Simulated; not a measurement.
A first try at the orbital character of the bands of Ag₂O, space group P-3m1, using the DFT code, driven from Python.

The script, `ag2o_fatbands.py`:
```python
"""Orbital character of the bands of Ag2O."""

from dataclasses import dataclass
from pathlib import Path
import sys

import dft as az
import pandas as pd


@dataclass(frozen=True)
class Settings:
    functional: str = "lda"
    mesh: tuple[int, ...] = (6, 6, 4)
    filling: str = "Fixed"


cfg = Settings()


def main() -> None:
    lattice = az.Lattice.of(
        (3.072, 0.0, 0.0),
        (-1.536, 2.66043, 0.0),
        (0.0, 0.0, 4.941),
    )
    sites = [
        ("Ag", (1 / 3, 2 / 3, 0.25)),
        ("Ag", (2 / 3, 1 / 3, 0.75)),
        ("O", (0.0, 0.0, 0.0)),
    ]
    ag2o = az.Crystal(lattice=lattice)
    for symbol, position in sites:
        ag2o = ag2o.atom(symbol, position)

    points = {"G": (0.0, 0.0, 0.0), "M": (0.5, 0.0, 0.0), "K": (0.33333, 0.33333, 0.0), "A": (0.0, 0.0, 0.5), "L": (0.5, 0.0, 0.5)}
    calculation = (
        ag2o.calculation()
        .functional(cfg.functional)
        .kpoints(*cfg.mesh)
        .occupations(cfg.filling)
        .band_structure(list(points.values()), intervals=1)
        .fat_bands()
    )
    try:
        outcome = calculation.run(threads=1)
    except az.NonConvergedError as error:
        sys.exit(f"no convergence: {error}")
    except az.RefusalError as error:
        sys.exit(f"input refused: {error}")
    rep = outcome.report
    file = Path(outcome.write_results("results")) / "fatbands.tsv"
    names = file.read_text().splitlines()[0].lstrip("# ").split("\t")
    table = pd.read_csv(file, sep="\t", comment="#", names=names)
    near = table[table.e_minus_ef.abs() < 2]
    for ik, label in enumerate(points):
        print(label)
        for _, row in near[near.ik == ik].iterrows():
            main = row[names[4:]].astype(float).nlargest(2)
            print(f"   band {int(row.band):3d} {row.e_minus_ef:7.3f} eV  " + ", ".join(f"{k} {v:.2f}" for k, v in main.items()))


if __name__ == "__main__":
    main()
```

```console
$ python ag2o_fatbands.py
DeckWarning: basis.ecutwfc = 420 eV, auto-derived from the records' recommended cutoffs: set by Ag (normal level)
RunWarning: iter 1: σ=0 fill of 22 bands saw a band overlap (occupied 15.7888 eV > unoccupied 15.2852 eV) — on an unconverged iterate often a transient of an unconverged empty band; one that stands at the close is told there (band_overlap_at_count); if the run fails to converge, the spectrum is likely genuinely [...]
RunWarning: a fill by count may have filled part of one level: at k-index 2 the highest filled band, 15.117672 eV, and the lowest empty band, 15.117672 eV, stand 1.030e-13 eV apart, within the solve's uncertainty, 3.162e-4 eV. If they are one level, whatever splits it, however little, can move the result. A smearing [...]
RunWarning: the bands overlap at the fill by count (22 filled at each k-point of a channel): the highest filled level, 15.514374 eV at k-index 0, stands 0.4770 eV over the lowest empty one, 15.037333 eV at k-index 14, so that a fill of the lowest levels lies lower and no gap is reported. A metal, or a carrier in a [...]
G
   band  21  -0.000 eV  o2_l1_2P 0.54, ag0_l2_4D 0.23
   band  22  -0.000 eV  o2_l1_2P 0.54, ag0_l2_4D 0.23
M
   band  20  -1.726 eV  o2_l1_2P 0.40, ag0_l2_4D 0.25
   band  21  -0.886 eV  o2_l1_2P 0.51, ag0_l2_4D 0.23
K
   band  21  -0.313 eV  o2_l1_2P 0.42, ag0_l2_4D 0.28
A
   band  20  -0.777 eV  o2_l1_2P 0.58, ag0_l0_5S 0.12
   band  21  -0.397 eV  o2_l1_2P 0.59, ag0_l2_4D 0.20
   band  22  -0.397 eV  o2_l1_2P 0.59, ag0_l2_4D 0.20
   band  23   0.874 eV  ag0_l0_5S 0.34, ag1_l0_5S 0.34
L
   band  20  -1.925 eV  o2_l1_2P 0.34, ag0_l2_4D 0.30
   band  21  -0.183 eV  o2_l1_2P 0.48, ag0_l2_4D 0.25
```
(Warnings from the package without file and line, shortened.)

The script ran to its end, but the result can't be trusted. Why?

The fault: fixed occupations, though the bands overlap at this level of theory. The change:

```diff
--- before
+++ after
@@ -14,3 +14,4 @@
     mesh: tuple[int, ...] = (6, 6, 4)
-    filling: str = "Fixed"
+    filling: str = "fermi_dirac"
+    width_ev: float = 0.1
 
@@ -40,3 +41,3 @@
         .kpoints(*cfg.mesh)
-        .occupations(cfg.filling)
+        .occupations(cfg.filling, width=cfg.width_ev)
         .band_structure(list(points.values()), intervals=1)
```

With that change:

```console
$ python ag2o_fatbands.py
DeckWarning: basis.ecutwfc = 420 eV, auto-derived from the records' recommended cutoffs: set by Ag (normal level)
G
   band  21   0.199 eV  o2_l1_2P 0.54, ag0_l2_4D 0.23
   band  22   0.199 eV  o2_l1_2P 0.54, ag0_l2_4D 0.23
M
   band  20  -1.532 eV  o2_l1_2P 0.40, ag0_l2_4D 0.25
   band  21  -0.688 eV  o2_l1_2P 0.51, ag0_l2_4D 0.23
K
   band  19  -1.874 eV  ag0_l2_4D 0.31, ag1_l2_4D 0.31
   band  20  -1.874 eV  ag0_l2_4D 0.31, ag1_l2_4D 0.31
   band  21  -0.119 eV  o2_l1_2P 0.42, ag0_l2_4D 0.28
A
   band  20  -0.579 eV  o2_l1_2P 0.58, ag0_l0_5S 0.12
   band  21  -0.196 eV  o2_l1_2P 0.59, ag0_l2_4D 0.20
   band  22  -0.196 eV  o2_l1_2P 0.59, ag0_l2_4D 0.20
   band  23   1.072 eV  ag0_l0_5S 0.34, ag1_l0_5S 0.34
L
   band  20  -1.729 eV  o2_l1_2P 0.34, ag0_l2_4D 0.30
   band  21   0.013 eV  o2_l1_2P 0.48, ag0_l2_4D 0.25
```
(Warnings from the package without file and line.)

What to keep in mind:
- For a metal this k-point mesh is coarse: on a finer one energies can move by several to tens of meV an atom and pressures by half a GPa or more, differences at one mesh by less.
- Of the deposited cell: the entry's cell lengths or inner coordinates differ somewhat from later room-temperature determinations.
- The starting cell is as deposited in a crystallographic database; the results hold for this polymorph, which needn't be the stable one.
- Levels are Kohn-Sham eigenvalues on this mesh, without spin-orbit coupling.
- Energies are less the Fermi level and bands count from 0. Only the largest channels are printed, equivalent atoms hold more, and in degenerate sets the split between sites is arbitrary; shells that the potentials lack have no channel.
- The whole script took 2.7 s on 1 thread of Arm Neoverse V1, on a shared host, peak memory 0.39 GiB.
